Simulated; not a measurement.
**CdI2: the effect of functional**

CdI2:

```
I Cd
1.0
     4.24400    0.00000    0.00000
    -2.12200    3.67541    0.00000
     0.00000    0.00000    6.85900
I Cd
2 1
Direct
  0.66667 0.33333 0.75080
  0.33333 0.66667 0.24920
  0.00000 0.00000 0.00000
```

Alike in all runs:

```yaml
Program: an electronic-structure code
Task: band structure
Potentials_or_basis: all-electron LAPW, scalar-relativistic
Cutoff: 196 eV (chosen from the basis error)
Basis_error_allowed: 0.002 eV/atom
k_mesh: 7 × 7 × 4
Occupations: fermi-dirac, width 0.05 eV
Spin: no spin polarisation
```

**Question.** One run gave: gap on the mesh 2.42 eV; pressure 1.9 GPa; largest force 0.12 eV/Å. Which functional did it use?
A. PBE
B. LDA
C. PBEsol

**Answer.** A.

```csv
functional,gap on the mesh (eV),pressure (GPa),largest force (eV/Å)
PBE,2.42,1.9,0.12
LDA,2.21,-1.8,0.22
PBEsol,2.34,-0.4,0.09
```

Caveats: spin-orbit coupling is left out, which moves the levels of the heavy elements; this functional lacks dispersion, which binds the layers, so the pressure and a relaxed spacing across them are unreliable (some runs).

Wall times with 3 atoms in the input: LDA band structure, 16 s; PBE band structure, 16 s; PBEsol band structure, 16 s. They ran on 2 threads of Arm Neoverse V1. This isn't a like-for-like benchmark. The hosts were shared, so the times are rough. The program was a development build.
